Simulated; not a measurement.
MnS: the effect of fixed moment

The system is MnS.

```xyz
2
Lattice="0.0000 2.4735 2.4735 2.4735 0.0000 2.4735 2.4735 2.4735 0.0000" Properties=species:S:1:pos:R:3 pbc="T T T"
Mn    0.0000    0.0000    0.0000
S     3.7102    3.7102    3.7102
```

The cell is a database's computed one.

Alike in all runs:

- Program: an electronic-structure code
- Task: single point
- Functional: PBE
- Potentials or basis: built-in PAW
- Cutoff: 420 eV (not typed: the program's choice for these potentials)
- k mesh: 8 × 8 × 8
- Occupations: fermi-dirac, width 0.05 eV

```tsv
fixed moment	spin	starting moments	energy over the lowest run (meV/atom)	pressure (GPa)
0	collinear spin, program default start	-	0.0	2.8
1	collinear spin, ferromagnetic start	[1.0, 0.0] μB	40.8	5.6
2	collinear spin, ferromagnetic start	[2.0, 0.0] μB	95.1	12.9
3	collinear spin, ferromagnetic start	[3.0, 0.0] μB	?	?
4	collinear spin, ferromagnetic start	[4.0, 0.0] μB	310.1	38.2
5	collinear spin, ferromagnetic start	[5.0, 0.0] μB	761.3	58.6
6	collinear spin, ferromagnetic start	[6.0, 0.0] μB	2834.6	74.7
8	collinear spin, ferromagnetic start	[8.0, 0.0] μB	7501.6	106.4
```

Question: What does the run with fixed moment 3 give?

Answer: Energy over the lowest run 162.7 meV/atom; pressure 23.6 GPa.

Worked out: A parabola through the other rows of the energy over the lowest run, of slope 402 meV/atom per unit of fixed moment there, gives -338.3 meV/atom, against the run's 162.7. A parabola through the other rows of the pressure, of slope 12 GPa per unit of fixed moment there, gives 27.7 GPa, against the run's 23.6.

Caveats: the total moment is fixed, so each spin has its own Fermi level; the thresholds are loose for stress; a cell with one magnetic atom can't hold antiferromagnetic order, which such compounds often take (some runs); the pressure on the cell as given is tens of GPa (some runs).

Run times: 8 timed runs behind this (PBE single point; inputs of 2 atoms) took 0.51 to 0.94 s of wall time each (median 0.76 s), on 2 threads of AMD EPYC 9R45 (Zen 5). Launch command: `dft run input.yaml --threads 2 --pin off --max-ram 5632MiB --backend cpu --events-out ev --progress --plain --runs-dir out`. The hosts were shared, and the program was a development build.
